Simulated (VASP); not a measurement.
# TiSe2 (P-3m1) in VASP: settings compared, part 2 of 2

VASP 6.6.1. The steps go on from the part before.

### Step 4. Single point, LDA

The COD entry that gives the cell may itself be a prediction, so a difference from it is no test against experiment.

This run uses another cell than the first one, of 90.47 Å³/atom, 4.175 times its volume.

Contents of INCAR:

```
SYSTEM = TiSe2
  PREC = Accurate
  ENCUT = 750
  EDIFF = 1E-8
  ISMEAR = 0
  SIGMA = 0.05
  LREAL = .FALSE.
  LASPH = .TRUE.
  NELM = 120
  ALGO = Normal
  ISIF = 2
  LWAVE = .FALSE.
  LCHARG = .FALSE.
  LDIPOL = .TRUE.
  IDIPOL = 3
  DIPOL = 0.5 0.5 0.500
  NBANDS = 23
  LVHAR = .TRUE.
  LVACPOTAV = .TRUE.
```

Contents of KPOINTS:

```
Automatic mesh
0
G
  12 12 1
  0 0 0
```

Contents of POSCAR:

```
TiSe2
1.0
    3.5360000000      0.0000000000      0.0000000000
   -1.7680000000      3.0622658300      0.0000000000
    0.0000000000      0.0000000000     25.0644416000
Se Ti
2 1
Direct
    0.6666666667      0.3333333333      0.4388687438
    0.3333333333      0.6666666667      0.5611312562
    0.0000000000      0.0000000000      0.5000000000
```

Potentials or basis: VASP PAW LDA potentials, release 64 (Se, Ti_sv).

Started as:

```
> cat potpaw_LDA.64/Se/POTCAR potpaw_LDA.64/Ti_sv/POTCAR > POTCAR
> mpirun -np 1 vasp_std > vasp.out
```

OUTCAR:

```text
SYSTEM = TiSe2
   PREC = Accurate
   ENCUT = 750
   EDIFF = 1E-8
   ISMEAR = 0
   LREAL = .FALSE.
   LASPH = .TRUE.
   NELM = 120
   ISIF = 2

 ion  position               nearest neighbor table
   1  0.667  0.333  0.439-   3 2.55   3 2.55   3 2.55
   2  0.333  0.667  0.561-   3 2.55   3 2.55   3 2.55
   3  0.000  0.000  0.500-   1 2.55   2 2.55   1 2.55   2 2.55   1 2.55   2 2.55

  LATTYP: Found a hexagonal cell.
 ALAT       =     3.5360000000
 C/A-ratio  =     7.0883601810

  Lattice vectors:

 A1 = (   3.5360000000,   0.0000000000,   0.0000000000)
 A2 = (  -1.7680000000,   3.0622658300,   0.0000000000)
 A3 = (   0.0000000000,   0.0000000000,  25.0644416000)

Analysis of symmetry for initial positions (statically):
=====================================================================
 Subroutine PRICEL returns:
 Original cell was already a primitive cell.

 Routine SETGRP: Setting up the symmetry group for a
 hexagonal supercell.

 Subroutine GETGRP returns: Found 12 space group operations
 (whereof 12 operations were pure point group operations)
 out of a pool of 24 trial point group operations.

The static configuration has the point symmetry D_3d.

Analysis of symmetry for dynamics (positions and initial velocities):
=====================================================================
 Subroutine PRICEL returns:
 Original cell was already a primitive cell.

 Routine SETGRP: Setting up the symmetry group for a
 hexagonal supercell.

 Subroutine GETGRP returns: Found 12 space group operations
 (whereof 12 operations were pure point group operations)
 out of a pool of 24 trial point group operations.

The dynamic configuration has the point symmetry D_3d.

 Subroutine INISYM returns: Found 12 space group operations
 (whereof 12 operations are pure point group operations),
 and found     1 'primitive' translations

----------------------------------------------------------------------------------------
[... 114 lines left out ...]
   GGA     = CA    functional components
   LHFCALC =     F    Hartree Fock is set to
   AEXX    =    0.0000 exact exchange contribution
   IVDW    =     0    specifies the selected vdW correction
   LEPSILON=     F    determine dielectric tensor
   LRPA    =     F    only Hartree local field effects (RPA)
 non-spin polarized calculation
 Gauss-broadening in eV      SIGMA  =   0.05
  energy-cutoff  :      750.00
  volume of cell :      271.40
 maximum number of plane-waves:     12756
 NGX is ok and might be reduce to    32
   NGX = 15   NGY = 15   NGZ =111

 dipolmoment           0.000000      0.000000      0.000000 electrons x Angstroem

 number of electron      23.9999999 magnetization

 dipolmoment           0.000000      0.000000     -0.000000 electrons x Angstroem

 Free energy of the ion-electron system (eV)
  ---------------------------------------------------
  ext. energy  EPLUGINS =         0.00000000
  ---------------------------------------------------
  free energy    TOTEN  =       -20.07486994 eV

  energy without entropy =      -20.07284123  energy(sigma->0) =      -20.07385558

 E-fermi :  -3.1740     XC(G=0):  -2.8952

 val. band max:       -3.1813560562   @ k =   0.5000   0.0000   0.0000
 cond. band min:      -3.1422753436   @ k =   0.4167   0.0000   0.0000
 fundamental gap:      0.0390807127
 Fermi energy:        -3.1739614294

 k-point     1 :       0.0000    0.0000    0.0000
  band No.  band energies     occupation
      1     -60.0491      2.00000
      2     -36.6705      2.00000
      3     -36.6433      2.00000
      4     -36.6433      2.00000
      5     -16.7657      2.00000
      6     -15.8148      2.00000
[... 483 lines left out ...]
     22       6.6068      0.00000
     23       6.6068      0.00000

------------------------ aborting loop because EDIFF is reached ----------------------------------------

 vacuum level on the upper side and lower side of the slab       (xc-potential included)        -0.086        -0.086

  FORCE on cell =-STRESS in cart. coord.  units (eV):
  Direction    XX          YY          ZZ          XY          YZ          ZX
  --------------------------------------------------------------------------------------
  -------------------------------------------------------------------------------------
  Total       -2.0344770     -2.0344770     -1.1520067      0.0000000      0.0000000      0.0000000
  in kB      -12.0101985    -12.0101986     -6.8006812      0.0000000      0.0000000      0.0000000
  external PRESSURE =     -10.2736928 kB  Pullay stress =       0.0000000 kB

 VOLUME and BASIS-vectors are now :
 -----------------------------------------------------------------------------
  energy-cutoff  :      750.00
  volume of cell :      271.40
      direct lattice vectors                 reciprocal lattice vectors
     3.536000000  0.000000000  0.000000000     0.282805430  0.163277791  0.000000000
    -1.768000000  3.062265830  0.000000000     0.000000000  0.326555582  0.000000000
     0.000000000  0.000000000 25.064441600     0.000000000  0.000000000  0.039897159

 POSITION                                       TOTAL-FORCE (eV/Angst)
 -----------------------------------------------------------------------------------
      1.76800      1.02076     11.00000         0.000000      0.000000      0.374581
     -0.00000      2.04151     14.06444         0.000000      0.000000     -0.374581
      0.00000      0.00000     12.53222        -0.000000      0.000000      0.000000
 -----------------------------------------------------------------------------------
    total drift:                               -0.000000     -0.000000     -0.000000

  FREE ENERGIE OF THE ION-ELECTRON SYSTEM (eV)
  ---------------------------------------------------
  free  energy   TOTEN  =       -20.0748699355 eV

  energy  without entropy=      -20.0728412341  energy(sigma->0) =      -20.07385558

 vacuum level on the upper side and lower side of the slab         2.464         2.464
```

Wall time 4.6 min (1 thread of AMD EPYC 7R13 (Zen 3), shared host); peak memory 0.48 GiB.

What came out:

| Item | Value |
| --- | --- |
| Free energy | -20.0749 eV |
| Largest force | 0.375 eV/Å |
| Band gap on the k mesh | none (metal or under the smearing width) |
| Work function of the upper face | 5.64 eV |
| Work function of the lower face | 5.64 eV |

Forces in eV/Å, atoms in the order of the input:
```
Se   0.000  0.000  0.375
Se   0.000  0.000 -0.375
Ti   0.000  0.000  0.000
```

### Step 5. Single point, LDA

This run uses another cell than the first one, of 90.47 Å³/atom, 4.175 times its volume.

INCAR, as its differences from that of step 4:

```diff
@@ -2,4 +2,4 @@
   PREC = Accurate
-  ENCUT = 750
-  EDIFF = 1E-8
+  ENCUT = 600
+  EDIFF = 1E-7
   ISMEAR = 0
```

Contents of KPOINTS:

```
Automatic mesh
0
G
  9 9 1
  0 0 0
```

POSCAR is that of step 4.

Started as:

```
> cat potpaw_LDA.64/Se/POTCAR potpaw_LDA.64/Ti_sv/POTCAR > POTCAR
> mpirun -np 1 vasp_std > vasp.out
```

Run time: 2.2 min. Hardware: 1 thread of AMD EPYC 7R13 (Zen 3), shared host; peak memory 0.31 GiB.

The run converged, but some of its settings lie outside the range that counts as converged, so its numbers aren't taken as properties of the slab.

Results:

| Item | Value |
| --- | --- |
| Free energy | -20.0774 eV |
| Largest force | 0.374 eV/Å |
| Band gap on the k mesh | none (metal or under the smearing width) |
| Work function of the upper face | 5.64 eV |
| Work function of the lower face | 5.64 eV |

### Step 6. Single point, LDA

This run uses another cell than the first one, of 76.03 Å³/atom, 3.508 times its volume.

INCAR, as its differences from that of step 5:

```diff
@@ -2,3 +2,3 @@
   PREC = Accurate
-  ENCUT = 600
+  ENCUT = 500
   EDIFF = 1E-7
```

KPOINTS is that of step 5.

Contents of POSCAR:

```
TiSe2
1.0
    3.5360000000      0.0000000000      0.0000000000
   -1.7680000000      3.0622658300      0.0000000000
    0.0000000000      0.0000000000     21.0644416000
Se Ti
2 1
Direct
    0.6666666667      0.3333333333      0.4272603172
    0.3333333333      0.6666666667      0.5727396828
    0.0000000000      0.0000000000      0.5000000000
```

Potentials or basis: VASP PAW LDA potentials, release 64 (Se, Ti_sv).

Started as:

```
> cat potpaw_LDA.64/Se/POTCAR potpaw_LDA.64/Ti_sv/POTCAR > POTCAR
> mpirun -np 1 vasp_std > vasp.out
```

OUTCAR:

```text
SYSTEM = TiSe2
   PREC = Accurate
   ENCUT = 500
   EDIFF = 1E-7
   ISMEAR = 0
   LREAL = .FALSE.
   LASPH = .TRUE.
   NELM = 120
   ISIF = 2

 Found     12 irreducible k-points:

 Following reciprocal coordinates:
            Coordinates               Weight
  0.000000  0.000000  0.000000      1.000000
  0.111111  0.000000  0.000000      6.000000
  0.222222 -0.000000  0.000000      6.000000
  0.333333  0.000000  0.000000      6.000000
  0.444444 -0.000000  0.000000      6.000000
  0.111111  0.111111  0.000000      6.000000
   k-points           NKPTS =     12   k-points in BZ     NKDIM =     12   number of bands    NBANDS=     23
   number of dos      NEDOS =    301   number of ions     NIONS =      3
   total plane-waves  NPLWV = 125440
   dimension x,y,z NGX =    28 NGY =   28 NGZ =  160
   dimension x,y,z NGXF=    56 NGYF=   56 NGZF=  320
   ions per type =               2   1
   NGX,Y,Z   is equivalent  to a cutoff of  13.16, 13.16, 12.63 a.u.
   NGXF,Y,Z  is equivalent  to a cutoff of  26.33, 26.33, 25.26 a.u.
 SYSTEM =  TiSe2
   PREC   = accura    normal or accurate (medium, high low for compatibility)
   ISTART =      0    job   : 0-new  1-cont  2-samecut
   ICHARG =      2    charge: 1-file 2-atom 10-const
   ISPIN  =      1    spin polarized calculation?
   LNONCOLLINEAR =      F non collinear calculations
   LSORBIT =      F    spin-orbit coupling
   LASPH  =      T    aspherical Exc in radial PAW
   ENCUT  =  500.0 eV  36.75 Ry    6.06 a.u.   6.45  6.45 38.41*2*pi/ulx,y,z
   NELM   =    120;   NELMIN=  2; NELMDL= -5     # of ELM steps
   EDIFF  = 0.1E-06   stopping-criterion for ELM
   LREAL  =      F    real-space projection
   EDIFFG = 0.1E-05   stopping-criterion for IOM
   NSW    =      0    number of steps for IOM
   IBRION =     -1    ionic relax: 0-MD 1-quasi-New 2-CG
   NFREE  =      0    steps in history (QN), initial steepest desc. (CG)
   ISIF   =      2    stress and relaxation
   ISYM   =      2    0-nonsym 1-usesym 2-fastsym
   POTIM  = 0.5000    time-step for ionic-motion
   TEBEG  =    0.0;   TEEND  =   0.0 temperature during run
   PSTRESS=    0.0 pullay stress
   NELECT =      24.0000    total number of electrons
   NUPDOWN=      -1.0000    fix difference up-down
   EMIN   =  10.00;   EMAX   =-10.00  energy-range for DOS
   EFERMI =   0.00;   METHOD = LEGACY
   ISMEAR =     0;   SIGMA  =   0.05  broadening in eV -4-tet -1-fermi 0-gaus
   EFERMI_NEDOS =   21; number of points for ismear=-14 and -15
   IALGO  =     38    algorithm
   IMIX   =      4    mixing-type and parameters
     AMIX     =   0.40;   BMIX     =  1.00
     AMIX_MAG =   1.60;   BMIX_MAG =  1.00
  volume/ion in A,a.u.               =      76.03       513.07
  Fermi-wavevector in a.u.,A,eV,Ry     =   0.772877  1.460525  8.127282  0.597338
  Thomas-Fermi vector in A             =   1.874602
   LORBIT       =      0    0 simple, 1 ext, 2 COOP (PROOUT), +10 PAW based schemes
   GGA     = CA    functional components
   LHFCALC =     F    Hartree Fock is set to
   AEXX    =    0.0000 exact exchange contribution
   IVDW    =     0    specifies the selected vdW correction
   LEPSILON=     F    determine dielectric tensor
   LRPA    =     F    only Hartree local field effects (RPA)
 non-spin polarized calculation
 Gauss-broadening in eV      SIGMA  =   0.05
  energy-cutoff  :      500.00
  volume of cell :      228.09
 maximum number of plane-waves:      5845
 NGX is ok and might be reduce to    28
   NGX = 13   NGY = 13   NGZ = 77

 dipolmoment           0.000000      0.000000     -0.000000 electrons x Angstroem

 number of electron      23.9999995 magnetization

 dipolmoment           0.000000      0.000000      0.000000 electrons x Angstroem

 Free energy of the ion-electron system (eV)
  ---------------------------------------------------
  ext. energy  EPLUGINS =         0.00000000
  ---------------------------------------------------
  free energy    TOTEN  =       -20.07728397 eV

  energy without entropy =      -20.07537847  energy(sigma->0) =      -20.07633122

 E-fermi :  -2.7115     XC(G=0):  -3.4382

 val. band max:       -2.9130188688   @ k =   0.1111   0.0000   0.0000
 cond. band min:      -2.6963096823   @ k =   0.4444  -0.0000   0.0000
 fundamental gap:      0.2167091864
 Fermi energy:        -2.7115433861

 k-point     1 :       0.0000    0.0000    0.0000
  band No.  band energies     occupation
      1     -59.5819      2.00000
      2     -36.2040      2.00000
      3     -36.1759      2.00000
      4     -36.1759      2.00000
      5     -16.2983      2.00000
      6     -15.3476      2.00000
[... 15 lines left out ...]
     22       4.2234      0.00000
     23       4.2575      0.00000

 k-point     2 :       0.1111    0.0000    0.0000
  band No.  band energies     occupation
      1     -59.5810      2.00000
      2     -36.2017      2.00000
      3     -36.1867      2.00000
      4     -36.1783      2.00000
      5     -16.1698      2.00000
      6     -15.2905      2.00000
[... 15 lines left out ...]
     22       4.4270      0.00000
     23       4.6619      0.00000

 k-point     3 :       0.2222   -0.0000    0.0000
  band No.  band energies     occupation
      1     -59.5786      2.00000
      2     -36.2140      2.00000
      3     -36.1957      2.00000
      4     -36.1845      2.00000
      5     -15.8172      2.00000
      6     -15.1397      2.00000
[... 15 lines left out ...]
     22       4.9066      0.00000
     23       5.2602      0.00000

 k-point     4 :       0.3333    0.0000    0.0000
  band No.  band energies     occupation
      1     -59.5759      2.00000
      2     -36.2448      2.00000
      3     -36.1915      2.00000
      4     -36.1890      2.00000
      5     -15.3532      2.00000
      6     -14.9566      2.00000
[... 15 lines left out ...]
     22       5.0219      0.00000
     23       5.4931      0.00000

 k-point     5 :       0.4444   -0.0000    0.0000
  band No.  band energies     occupation
      1     -59.5742      2.00000
      2     -36.2647      2.00000
      3     -36.1961      2.00000
      4     -36.1846      2.00000
      5     -14.9947      2.00000
      6     -14.8317      2.00000
[... 15 lines left out ...]
     22       5.8532      0.00000
     23       6.1692      0.00000

 k-point     6 :       0.1111    0.1111    0.0000
  band No.  band energies     occupation
      1     -59.5794      2.00000
      2     -36.2047      2.00000
      3     -36.1977      2.00000
      4     -36.1835      2.00000
      5     -15.9287      2.00000
      6     -15.1863      2.00000
[... 15 lines left out ...]
     22       5.2303      0.00000
     23       5.2551      0.00000

 [... further k-points ...]
[... 5 lines left out ...]
  --------------------------------------------------------------------------------------
  -------------------------------------------------------------------------------------
  Total       -2.0477830     -2.0477830     -1.1549562      0.0000000     -0.0000000      0.0000000
  in kB      -14.3843227    -14.3843228     -8.1128045      0.0000000     -0.0000000      0.0000000
  external PRESSURE =     -12.2938167 kB  Pullay stress =       0.0000000 kB

 VOLUME and BASIS-vectors are now :
 -----------------------------------------------------------------------------
  energy-cutoff  :      500.00
  volume of cell :      228.09
      direct lattice vectors                 reciprocal lattice vectors
     3.536000000  0.000000000  0.000000000     0.282805430  0.163277791  0.000000000
    -1.768000000  3.062265830  0.000000000     0.000000000  0.326555582  0.000000000
     0.000000000  0.000000000 21.064441600     0.000000000  0.000000000  0.047473369

 POSITION                                       TOTAL-FORCE (eV/Angst)
 -----------------------------------------------------------------------------------
      1.76800      1.02076      9.00000        -0.000000     -0.000000      0.373378
     -0.00000      2.04151     12.06444         0.000000      0.000000     -0.373378
      0.00000      0.00000     10.53222         0.000000      0.000000      0.000000
 -----------------------------------------------------------------------------------
    total drift:                               -0.000000     -0.000000      0.000000

  FREE ENERGIE OF THE ION-ELECTRON SYSTEM (eV)
  ---------------------------------------------------
  free  energy   TOTEN  =       -20.0772839714 eV

  energy  without entropy=      -20.0753784698  energy(sigma->0) =      -20.07633122

 vacuum level on the upper side and lower side of the slab         2.933         2.933
```

stdout:

```text
POSCAR found type information on POSCAR SeTi
 POSCAR found :  2 types and       3 ions
 scaLAPACK will be used
 LDA part: xc-table for (Slater(with rela. corr.)+CA(PZ))
 , standard interpolation
 POSCAR, INCAR and KPOINTS ok, starting setup
 FFT: planning ... GRIDC
 FFT: planning ... GRID_SOFT
 FFT: planning ... GRID
 WAVECAR not read
 entering main loop
 -----------------------------------------------------------------------------
|                                                                             |
|           W    W    AA    RRRRR   N    N  II  N    N   GGGG   !!!           |
|           W    W   A  A   R    R  NN   N  II  NN   N  G    G  !!!           |
|           W    W  A    A  R    R  N N  N  II  N N  N  G       !!!           |
|           W WW W  AAAAAA  RRRRR   N  N N  II  N  N N  G  GGG   !            |
|           WW  WW  A    A  R   R   N   NN  II  N   NN  G    G                |
|           W    W  A    A  R    R  N    N  II  N    N   GGGG   !!!           |
|                                                                             |
|     Did not find any points to average over, which means that no vacuum     |
|     field-free region was found. Please increase the size of  your cell     |
|     in the dimension of the dipole correction to obtain accurate            |
|     workfunction values.                                                    |
|                                                                             |
 -----------------------------------------------------------------------------
```

Wall time 1.8 min (1 thread of AMD EPYC 7R13 (Zen 3), shared host); peak memory 0.25 GiB.

The run converged, but some of its settings lie outside the range that counts as converged, so its numbers aren't taken as properties of the slab.

What came out:

```yaml
Free_energy: -20.0773 eV
Largest_force: 0.373 eV/Å
Band_gap_on_the_k_mesh: none (metal or under the smearing width)
Work_function_of_the_upper_face: 5.64 eV
Work_function_of_the_lower_face: 5.64 eV
```

### Step 7. The runs side by side

```tsv
task	level	potentials or basis	cell	k mesh	cutoff (eV)	smearing	vacuum (Å)	dipole correction	gap on the mesh (eV)	pressure (GPa)	relaxed volume (Å³/atom)	largest force (eV/Å)
relaxation of cell and atoms	PBE	VASP PAW PBE potentials, release 54 (Se, Ti_sv)	relaxed	9 × 9 × 5	600	fermi-dirac 0.05 eV	-	-	none	0.0	24.05	0.01
relaxation of cell and atoms	PBE	VASP PAW PBE potentials, release 54 (Se, Ti)	relaxed	9 × 9 × 5	580	fermi-dirac 0.05 eV	-	-	none	0.0	23.96	-
single point	LDA	VASP PAW LDA potentials, release 64 (Se, Ti_sv)	P-3m1, 90.47 Å³/atom	12 × 12 × 1	750	gaussian 0.05 eV	22	yes	none	-	-	0.37
```

Alike in all rows: no spin polarisation.

Caveats: this functional lacks dispersion, which binds the layers, so the pressure and a relaxed spacing across them are unreliable (some runs); the volume moved by +11 % from the deposited cell, more than functionals usually miss (some runs).

Total energies depend on the potentials used, so only differences within one code and one set of settings carry meaning.
